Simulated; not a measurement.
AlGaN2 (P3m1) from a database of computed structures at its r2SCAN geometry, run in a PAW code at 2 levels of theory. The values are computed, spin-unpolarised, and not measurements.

The PBE0 input:
```yaml
crystal:
  lattice:
    - [3.1434241462, 0.0, 0.0]
    - [-1.5717120731, 2.7222851655, 0.0]
    - [0.0, 0.0, 5.0929816983]
  atoms:
    - { symbol: Al, position: [0.0, 0.0, 0.9993285626] }
    - { symbol: Ga, position: [0.6666666667, 0.3333333333, 0.4973266704] }
    - { symbol: "N", position: [0.6666666667, 0.3333333333, 0.1121797158] }
    - { symbol: "N", position: [0.0, 0.0, 0.6275650612] }
kpoints:
  mp_grid: { grid: [6, 6, 4] }
  band_path:
    path:
      - [0.0, 0.0, 0.0]
      - [0.5, 0.0, 0.0]
      - [0.3333333333, 0.3333333333, 0.0]
      - [0.0, 0.0, 0.5]
      - [0.5, 0.0, 0.5]
      - [0.3333333333, 0.3333333333, 0.5]
    npoints: 1
hamiltonian:
  xc: pbe0
scf:
  occupations: { method: fixed }
  n_extra_bands: 5
output:
  forces: true
  stress: true
  eigenvalues: true
```

Main results, then, where recorded, the levels near the gap in eV from the Fermi energy (columns number the bands from 0), one row a point of the path (Γ, M, K, A, L, H):
```
Crystal: 4 atoms, lattice volume = 43.582 Å³
Symmetry: 6 space group operations
Space group: P3m1 (ITA 156)
```
```
Basis set: ecut = 420 eV, 845 PW (Γ)
k-points: 24 of 144 (time reversal used)
hybrid outer 1: dexx = +1.489e-2 eV, tail = 3.59e-5 eV
hybrid outer 2: dexx = +5.509e-7 eV, tail = 2.27e-8 eV, Δε = 2.61e-3 eV, ΔF = 1.68e-3 eV/Å
hybrid SCF converged: 2 outer / 11 inner (+3 warm-up)
Free energy (F): -5093.427937 eV
Fermi energy:    7.334739 eV
--- Forces (eV/Å), atoms counted from 1 ---
  atom   1  Al      0.00000      0.00000    -0.03700
  atom   2  Ga      0.00000      0.00000      0.05328
  atom   3  N       0.00000      0.00000      0.02311
  atom   4  N       0.00000      0.00000    -0.03929
--- Stress (GPa, compression-positive) ---
       -0.316169       0.000000       0.000000
        0.000000      -0.316169       0.000000
        0.000000       0.000000      -0.739216
  P = ⅓ Tr σ = -0.4572 GPa (-4.572 kbar)
```
```tsv
band_8	band_9	band_10	band_11	band_12	band_13	band_14	band_15
-1.250	-1.250	-0.129	0.000	0.000	4.922	7.740	12.265
-5.084	-4.186	-2.696	-2.253	-0.964	7.298	7.947	9.094
-5.484	-4.441	-3.104	-2.936	-2.880	6.951	10.621	10.935
-3.389	-1.046	-1.046	-0.225	-0.225	7.151	7.825	11.374
-6.270	-2.130	-2.039	-1.784	-1.547	6.594	7.111	10.137
-5.457	-4.544	-4.324	-1.460	-1.164	8.871	9.123	9.449
```

PBE0 gives a direct gap of 4.92 eV at Γ.

Task: In the first input these blocks are replaced (the band path and keys that only write files left aside):
```yaml
hamiltonian:
  xc: r2scan0
```
What comes out?

Result:
```
Basis set: ecut = 500 eV, 1099 PW (Γ)
k-points: 24 of 144 (time reversal used)
hybrid outer 1: dexx = +7.305e-3 eV, tail = 2.01e-5 eV
hybrid outer 2: dexx = +3.340e-7 eV, tail = 1.04e-8 eV, Δε = 1.71e-3 eV, ΔF = 1.56e-3 eV/Å
hybrid SCF converged: 2 outer / 11 inner (+4 warm-up)
Free energy (F): -5103.097553 eV
Fermi energy:    7.170413 eV
--- Forces (eV/Å), atoms counted from 1 ---
  atom   1  Al      0.00000      0.00000    -0.04777
  atom   2  Ga      0.00000      0.00000      0.06732
  atom   3  N       0.00000      0.00000      0.06350
  atom   4  N       0.00000      0.00000    -0.08297
--- Stress (GPa, compression-positive) ---
       -3.367722       0.000000       0.000000
        0.000000      -3.367722       0.000000
        0.000000       0.000000      -3.762419
  P = ⅓ Tr σ = -3.4993 GPa (-34.993 kbar)
```
```tsv
band_8	band_9	band_10	band_11	band_12	band_13	band_14	band_15
-1.277	-1.277	-0.133	0.000	0.000	5.261	8.193	12.797
-5.122	-4.220	-2.738	-2.261	-0.980	7.707	8.306	9.525
-5.501	-4.454	-3.124	-2.968	-2.921	7.301	11.076	11.422
-3.414	-1.075	-1.075	-0.224	-0.224	7.522	8.247	11.889
-6.310	-2.163	-2.075	-1.806	-1.569	6.982	7.471	10.602
-5.479	-4.590	-4.364	-1.488	-1.179	9.297	9.534	9.912
```
The r2SCAN0 gap is direct at Γ: 5.26 eV. The mean pressure at these positions is -3.5 GPa, compression counted positive. The stress of a hybrid is loosely converged here.

Totals of different functionals can't be compared.

The runs are scalar-relativistic, without spin-orbit coupling.

The meshes of the hybrids are coarse, so their gaps aren't converged to the digits shown.

Wall time of the runs with 4 atoms in the input: PBE band structure, 5.5 s; PBE relaxation, 15 s; r2SCAN relaxation, 23 s; PBE0 single point, 49 s; r2SCAN0 single point, 69 s. They ran on 2 threads of Arm Neoverse V2. Launch command: `dft run input.yaml --threads 2 --pin off --max-ram 2211MiB --backend cpu --events-out ev --progress --plain --runs-dir out`. This isn't a like-for-like benchmark. The hosts were shared with other jobs. The program was a development build.
